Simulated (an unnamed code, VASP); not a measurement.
# Ga37N35 (Ga_N) in two plane-wave programs, part 2 of 2

Aim: how closely do two programs agree when they are given the same cell, functional and k mesh? The cell is taken from a series of runs on this material, whose earlier steps may have relaxed, scaled, displaced or heated it; both programs get it as it stands.

VASP 6.6.1 and the unnamed code.

So far. Step 2 (VASP: single point, r2SCAN): The run ends at a pressure of 10.49 GPa, with forces up to 0.11 eV/Å.

### 3. The unnamed code: single point, r2SCAN

Level of this step: the unnamed code beside VASP: Kohn-Sham DFT, plane waves, r2SCAN (unnamed code).

The unnamed code runs on its default PAW (the set named soft_2) files.

The same cell, functional and mesh now go to the unnamed code.

input.yaml

```yaml
crystal:
  checkpoint: "../qm2.relax.run"
  host: checkpoint
total_charge: -2
basis:
  ecutwfc: 500
  xc_grid: 2
hamiltonian:
  xc: r2scan
kpoints:
  mp_grid: { grid: [2, 2, 2], shift: [0.5, 0.5, 0.5] }
scf:
  occupations: { method: fixed }
  max_iter: 100
output:
  forces: true
  charged_corrections:
    epsilon: [5.84, 5.84, 6.02]
    static_epsilon: [10.1, 10.1, 11.18]
    defect_position: [0.555556, 0.444444, 0.437946]
  eigenvalues: true
  eigenstates: { localisation: true }
checkpoint:
  read: "../qm2.relax.run"
  write: "../qm2.semi.run"
  compress: false
  write_wavefunctions: false
  write_every: 100000
```

Run with:

```console
$ dft run input.yaml --threads 32 --pin off --max-ram 84787MiB --backend cuda --events-out ev --progress --plain --runs-dir out --max-vram 78GiB
```

Numbers of over 12 decimals in the logs are rounded to 6 here.

What it wrote:

```text
crystal.checkpoint: the structure is that of <dir>, a `relax` run, at its step 8: its result, under r2scan at a charge of -2 e; 72 atoms read, 0 with a starting moment; crystal.structure_sha256 for this input is
Engine: dft, aarch64-unknown-linux-gnu
Pseudopotentials: kind: paw
Pseudopotential: Ga, paw, valence charge 13, recommended cutoff 500 eV (meta_gga), Ga.paw
Pseudopotential: N, paw, valence charge 5, recommended cutoff 500 eV (meta_gga), N.paw
Functional definition: r2SCAN
  parameter k0 = 0.174
  parameter k1 = 0.065
  parameter a1 = 4.9479
  exchange = r2scan_x(k0 = k0, k1 = k1, a1 = a1)
  correlation = r2scan_c
device memory: the entry about to start is reckoned to put 14.8 GiB on a device that reports 165.2 GiB free (of which the cap on the GPU budget leaves the run 78.0 GiB)
GPU FFT provider: cuFFT
GPU libraries: cuBLAS 13.8.1, cuFFT 12.4.0, cuSOLVER 12.3.2
GPU matrix products: emulated (plane waves: as basis.precision tells), large ones in fixed point in workspaces of 1.00 GiB
Crystal: 72 atoms, lattice volume = 818.710 Å³
Basis set: ecut = 500 eV, 20899 PW (Γ), exchange–correlation on 144×144×160 points (8 copies of the dense FFT grid, shifted against one another)
Bands: 401, of which v1, the nominal top of the filled ones, is band 329 counted from 1 (328 counted from 0)
Symmetry: 1 space group operations
Space group: P1 (ITA 1), of the structure as read, at distance tolerance 9.4e-5 Å
k-points: 4 of 8 (time reversal used)
Non-local potential: Ga, projectors of the file, l = 0: 2, l = 1: 2, l = 2: 3, l = 3: 1
Non-local potential: N, projectors of the file, l = 0: 2, l = 1: 2, l = 2: 1
PAW form: soft (Blöchl's): semilocal exchange-correlation on the pseudo side does not see the compensation charge
PAW frozen core: Ga, regenerated for the run's functional (the file was generated under x = pbe(κ = 0.804, μ = 0.219515), c = pbe(β = 0.066725))
PAW frozen core: N, regenerated for the run's functional (the file was generated under x = pbe(κ = 0.804, μ = 0.219515), c = pbe(β = 0.066725))
PAW one-centre angular grid: Ga, 590 points (default); XC on 160 Gauss nodes
PAW one-centre angular grid: N, 302 points (default); XC on 160 Gauss nodes
Initial density: read from a saved state, or passed on in memory by an earlier SCF of this step, an earlier step, the calling program or the single point that the run made first
Stability of the state it starts from, as read at its close in the unpolarized treatment: not read negative (Ritz values of 1 − χ₀K, real part plus size of imaginary part, from 1.1 to 1.3, by its mixing steps under no symmetry)
Initial wavefunctions: pseudopotential atomic-orbital guess — the wavefunctions supplied were not used: k-point sampling differs
GPU buffer pool allocated for 414720 grid points (all kernels)
GPU transforms: local potential: pruned to the plane-wave sphere, on 72×72×75; band sums: pruned to the plane-wave sphere, on 72×72×80
Functional: x = r2scan, c = r2scan; τ floored in thin density (d = 2e-4 eV/Å³)
iter 1 solved again at ethr=5.59e-6 eV; its pass at ethr=3.10e-3 eV (dr2=3.68e-2 eV) is discarded
SCF iter   1: F=—  HF=-153724.467046 eV  |Δ(HF+E_count)|=         —  Δρ=2.67e-3  dr2=3.37e-2  dr2_τ=2.76e-3  Hψ=7935
preconditioner: auto → Resta (q_TF=auto, 2.631 Å⁻¹)  ε∞=4.6  [insulator: Δε(μ)=0.981 eV  Ē_g=17.555 eV  n_scr=236 (ndim 8)  ℏωp=33.3 eV  f_vac=0.006  ε∞_Penn≈4.6]
SCF iter   2: F=—  HF=-153724.465125 eV  |Δ(HF+E_count)|=   1.92e-3  Δρ=1.35e-3  dr2=5.99e-3  dr2_τ=5.88e-4  Hψ=2644
SCF iter   3: F=—  HF=-153724.467319 eV  |Δ(HF+E_count)|=   2.19e-3  Δρ=4.62e-4  dr2=9.58e-4  dr2_τ=8.20e-5  Hψ=2560
SCF iter   4: F=—  HF=-153724.465461 eV  |Δ(HF+E_count)|=   1.86e-3  Δρ=9.72e-5  dr2=6.39e-5  dr2_τ=2.40e-6  Hψ=2571
SCF iter   5: F=—  HF=-153724.467204 eV  |Δ(HF+E_count)|=   1.74e-3  Δρ=5.07e-5  dr2=1.31e-5  dr2_τ=4.52e-7  Hψ=2644
SCF iter   6: F=—  HF=-153724.467211 eV  |Δ(HF+E_count)|=   7.04e-6  Δρ=1.25e-5  dr2=1.11e-6  dr2_τ=1.13e-7  Hψ=2652
SCF iter   7: F=-153724.467211 eV  HF=-153724.467211 eV  |Δ(HF+E_count)|=   1.58e-7  Δρ=4.02e-6  dr2=9.62e-8  dr2_τ=4.60e-9  Hψ=8650
SCF 1 converged in 7 iterations: F = -153724.467211 eV  dr2 = 9.62e-8
  greatest PAW one-centre occupation: 0.995 electrons in one spin orbital (limit 2), on the Ga atom at site 36 (counted from 0), in its partial waves of l = 2
SCF converged after 7 iterations
Free energy (F): -153724.467211 eV
Harris-Foulkes:  -153724.467211 eV  (|F-HF|=6.51e-8)
Internal energy: -153724.467211 eV  (E = F + TS)
E sigma→0 (E₀):  -153724.467211 eV
Fermi energy:    11.981012 eV
--- Per-component energies (eV) ---
  E_band       = -438.820759
  E_kinetic    = 8943.699872
  E_local      = -71672.992226  (includes V_loc(G=0)·N_el)
  E_nonlocal   = 17525.015663
  E_hartree    = 33162.334243
  E_xc         = -4424.487891
  E_vxc        = -5199.555406  (∫ρ·V_xc dr)
  E_paw        = -78793.874691  (= ΣΔE_a)
  E_vpaw       = -16643.505067  (= ΣTr[D̂ρ^β])
  E_aug_tail   = -0.000898  (compensation charges beyond the density's cutoff)
  E_vtau       = 283.856357  (kinetic-family band-sum trace: ∫τ·v_τ [+ j·A + Jᵃ·Aᵃ] dr)
  E_ewald      = -58438.962938
  E_core_change = -25.198345  (= ΣΔE_core)
  E_smearing   = -0.000000  (= −TS)
  E_closure    = -0.000000  (closes the sum)
  E_deformation_potential = -36.623030  (in the stress; not in F)
  Σ components = -153724.467211   (vs F -153724.467211, Δ=0.00e0)
--- Forces (eV/Å), atoms counted from 1 ---
  atom   1  Ga    -0.01503305    -0.01993483    -0.01858086
  atom   2  Ga    -0.02027821    -0.00253187     0.00992820
  atom   3  N     -0.03218731    -0.09950370    -0.01268240
  atom   4  N      0.00654952     0.00053421     0.01807204
  atom   5  Ga    -0.01205424    -0.00783452     0.01237765
  atom   6  Ga     0.00407410    -0.01192734    -0.00604626
  [... 66 more lines of this table ...]
  max |Σ_I F_I| component: 2.40e-3 eV/Å
--- Charged-cell corrections in eV (Makov–Payne, q = -2.000 e, ε = [5.840, 5.840, 6.020] of the electrons, [10.100, 10.100, 11.180] with the ions) ---
  F (periodic)     = -153724.467211  (uncorrected; the corrections below are reported, never added to it)
  E_corr1          = +1.482822  (monopole, q²α_M/2ε̄L, of the cell on which ε is isotropic)
  F Makov-Payne    = n/a  (the rows are of the electrons' constant alone; dft place-levels tells what screens the charge)
  no potential alignment in this run, which stands beside a crystal: run the host's input off dft write-host-input, and read the two finished runs by dft place-levels (neither reads a slab, a wire or a sheet, whose cell leaves a vacuum)
--- Band table (eV) ---
  k-point 0: bands = ["-7.0781", "-6.8913", "-6.8184", "-6.7489", "-6.6116", "-6.5111", "-6.4809", "-6.4572", "-6.4384", "-6.3715", "-6.3627", "-6.3545", "-6.3270", "-6.3082", "-6.3054", "-6.2781", "-
  k-point 1: bands = ["-7.0781", "-6.8913", "-6.8182", "-6.7492", "-6.6116", "-6.5112", "-6.4808", "-6.4573", "-6.4380", "-6.3717", "-6.3627", "-6.3547", "-6.3270", "-6.3083", "-6.3052", "-6.2782", "-
  k-point 2: bands = ["-7.1962", "-6.8467", "-6.7749", "-6.6482", "-6.5949", "-6.5215", "-6.4907", "-6.4645", "-6.4365", "-6.4098", "-6.3701", "-6.3596", "-6.3120", "-6.3015", "-6.2845", "-6.2803", "-
  k-point 3: bands = ["-7.1962", "-6.8480", "-6.7724", "-6.6483", "-6.5978", "-6.5181", "-6.4938", "-6.4631", "-6.4350", "-6.4123", "-6.3688", "-6.3586", "-6.3163", "-6.2982", "-6.2823", "-6.2782", "-
```

Run time: 3.5 s. Hardware: 1 × NVIDIA GB200 (shared by up to 2 runs) with 32 threads of Arm Neoverse V2, shared host; peak memory 1.8 GiB.

Reading the cycles: dr2 is the Hartree energy of the density residual (eV), the measure of convergence; HF is the Harris–Foulkes estimate of the energy, which meets the free energy F at convergence.

### 4. Side by side

Known differences besides the potentials themselves: VASP keeps PBE cores, the unnamed code makes them for the functional; fixed occupations in the unnamed code, narrow Gaussian smearing in VASP; the cutoff is 500 eV in the unnamed code and 580 eV in VASP (PREC = Accurate, projectors in real space). Total energies have different zeros and are not compared.

The two programs side by side:

```
              quantity  unnamed  VASP  difference
gap on the k mesh (eV)   0.991  0.969      +0.022
```

The largest component of a force difference here is 52 meV/Å. A gap on the mesh is an upper bound, since the band edges may lie between its points. The cell carries a charge of -2 e against a uniform background, so its pressure also hangs on how the neutralising background is counted, and in a defect's cell a gap may be the spacing between its levels.

### 5. What came out

```json
{
  "difference in gap on the k mesh (single point, r2SCAN)": "0.022 eV",
  "r.m.s. force difference (single point, r2SCAN)": "9.6 meV/Å"
}
```

What this shows: The r.m.s. force difference is 9.6 meV/Å (single point, r2SCAN), within the 12 meV/Å picked in this series as the mark of a large difference. Such differences can come from data sets, numerical settings and the points named under the comparisons, not from the functional's error against experiment.

[Lines on the potential files, build, host, timing and source positions are cut from VASP's logs without a mark.]

[Logs are printed without paths, hosts, clocks, repeated set-up lines and the standing remarks that a program may print on its own settings, such as how far it seeks lower states.]

[Hosts, paths, dates, database ids (printed as entryN), source tags and the programs' standing remarks are cut or masked in the printed files.]

[VASP runs that did not converge can be left out without a line of their own.]
